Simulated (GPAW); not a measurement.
Crystal: Mg.

```
Mg
1.0
    -1.96832    1.91662    1.41421
     1.94245   -2.05915    1.54176
     1.91723    2.00807   -1.57004
Mg
1
Direct
  0.00000 0.00000 0.00000
```

This isn't the form of Mg at room conditions, which is hcp.

The cell isn't the ideal one: cell sheared at random, sigma 0.1, atoms nudged by 0.01 Å.

| Quantity | Value |
| --- | --- |
| Program | GPAW 26.7.0 |
| Task | relaxation of cell and atoms |
| Functional | PBE |
| Dispersion | D3(BJ) |
| Potentials or basis | GPAW PAW data sets (gpaw-data 1.2.1), other valence |
| Cutoff | 800 eV |
| Basis | pw |
| k mesh | 10 × 10 × 8 |
| Occupations | fermi-dirac, width 0.05 eV |
| Spin | no spin polarisation |

At the start: pressure 0.7 GPa; volume 22.34 Å³/atom.

Problem. How do energy, volume and symmetry change on relaxing?

Solution. Over 13 steps the energy falls by 65.1 meV/atom and the volume is 21.75 Å³/atom (-2.7 %); space group I4/mmm (No. 139, to 0.05 Å).

The path:
| step | energy change (eV) | largest force (eV/Å) | pressure (GPa) | volume (Å³) |
| --- | --- | --- | --- | --- |
| 1 | 0.0000 | 0.0000 | 0.70 | 22.34 |
| 2 | -0.0127 | 0.0000 | 0.33 | 22.43 |
| 3 | -0.0506 | 0.0000 | -1.33 | 22.83 |
| 4 | -0.0522 | 0.0000 | -1.09 | 22.66 |
| 5 | -0.0562 | 0.0000 | 0.26 | 21.80 |
| 6 | -0.0566 | 0.0000 | 0.20 | 21.82 |
| 7 | 0.0205 | 0.0000 | -0.21 | 22.66 |
| 8 | -0.0607 | 0.0000 | -0.48 | 22.09 |
| 9 | -0.0619 | 0.0000 | -0.47 | 22.07 |
| 10 | -0.0642 | 0.0000 | 0.00 | 21.77 |
| 11 | -0.0649 | 0.0000 | 0.10 | 21.71 |
| 12 | -0.0651 | 0.0000 | 0.05 | 21.74 |
| 13 | -0.0651 | 0.0000 | 0.03 | 21.75 |

Final structure:
```xyz
1
Lattice="-1.8031 1.8014 1.6766 1.8071 -1.7851 1.6822 1.8014 1.7870 -1.6822" Properties=species:S:1:pos:R:3 pbc="T T T"
Mg    0.0000    0.0000    0.0000
```

Caveat: the real-space grid changes only in steps as the cell moves; pairwise dispersion overbinds metals, which lowers pressure and volume.

The PBE+D3(BJ) cell relaxation behind this took 11 min of wall time on one thread of Intel Xeon Platinum 8375C (Ice Lake). The host was shared, so the time is rough.
